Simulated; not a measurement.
Input and command of a plane-wave DFT calculation:

```yaml
crystal:
  lattice:
    - [4.1832148497, 0.0, 0.0]
    - [0.0, 4.1832148497, 0.0]
    - [0.0, 0.0, 4.1832148497]
  atoms:
    - { symbol: V, position: [0.5, 0.5, 0.5], spin: 2.49 }
    - { symbol: F, position: [0.5, 0.5, 0.0] }
    - { symbol: F, position: [0.0, 0.5, 0.5] }
    - { symbol: F, position: [0.5, 0.0, 0.5] }
basis:
  ecutwfc: 420
kpoints:
  mp_grid: { grid: [4, 4, 4] }
hamiltonian:
  xc: pbe
  dispersion: d3bj
  hubbard: { sites: [{ species: V, l: d, u_eff: 3.25 }] }
scf:
  occupations: { method: gaussian, width: 0.1 }
  lower_state_search: "off"
output:
  forces: true
  stress: true
  eigenvalues: true
  populations: true
magnetization:
  spin_polarized: true
```

```bash
dft run input.yaml --threads 2 --pin off --max-ram 5120MiB --backend cpu --events-out ev --progress --plain --runs-dir out
```

Processor: Intel(R) Xeon(R) Platinum 8375C CPU @ 2.90GHz (Ice Lake), 2 threads, on a host shared with other jobs.

Task: How long does it run, and how much memory does it take?

Result: About 1.8 s on 2 threads of Intel(R) Xeon(R) Platinum 8375C CPU @ 2.90GHz (Ice Lake) (shared host), peak memory 0.4 GiB. It solves 23 bands at 10 k points (the mesh reduced by symmetry) with about 1365 plane waves, in 13 SCF iterations.
